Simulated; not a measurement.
# Calculated ⁹⁵Mo nuclear quadrupole resonance for MoH4O5

Cell: a Materials Project structure (computed, not necessarily an observed phase).

Space group Pc (No. 7); a = 6.8519, b = 3.9970, c = 7.8508 Å, β = 91.20°.

```
site  Wyckoff  site symmetry       x       y       z
  H1       2a              1  0.4550  0.0915  0.0697
  H2       2a              1  0.5842  0.9343  0.9286
  H5       2a              1  0.3311  0.6055  0.8705
  H6       2a              1  0.6472  0.3566  0.6832
  Mo       2a              1  0.9936  0.5848  0.7172
 O11       2a              1  0.9996  0.4883  0.9956
 O13       2a              1  0.5040  0.8786  0.0252
 O15       2a              1  0.9856  0.0238  0.7377
 O17       2a              1  0.2710  0.5337  0.7614
 O18       2a              1  0.7173  0.5221  0.7566
```

One atom of each set is listed.

Computed with an electronic-structure code: DFT, PBE, plane waves and PAW, scalar-relativistic, 420 eV cutoff, Γ-centred 4×6×3 k-points, Fermi–Dirac smearing 0.02 eV.

⁹⁵Mo: I = 5/2, Q = -22.00 mb (year-2017 value). Static lattice, zero field.

(1) The simulated lines lie at 0.975, 1.64 MHz. What are |C_Q|, η and |V_zz| at Mo?

Results:

(1) For I = 5/2 and η = 0 the lines are 3|C_Q|/20 and twice that; η pulls their ratio below 2. Here |C_Q| = 5.63 MHz, η = 0.39 and |V_zz| = 10.59 × 10²¹ V/m². The calculation gives V_zz negative; the lines don't show the sign. The site has 6 O at 1.76–2.25 Å.

The largest force is 0.9 eV/Å, so the atoms aren't at the calculated equilibrium and relaxing them would move these values. Without spin–orbit coupling (the program notes it for Mo) the gradients can shift by some per cent, and by up to a factor of two, as the program warns.

Time and hardware: the run behind this (20 atoms in its input) took 61 s of wall time on one thread of Arm Neoverse V2. Launch command: `dft run input.yaml --threads 1 --pin off --max-ram 2560MiB --backend cpu --events-out ev --progress --plain --runs-dir out`. The host was shared with other jobs. The program was a development build.
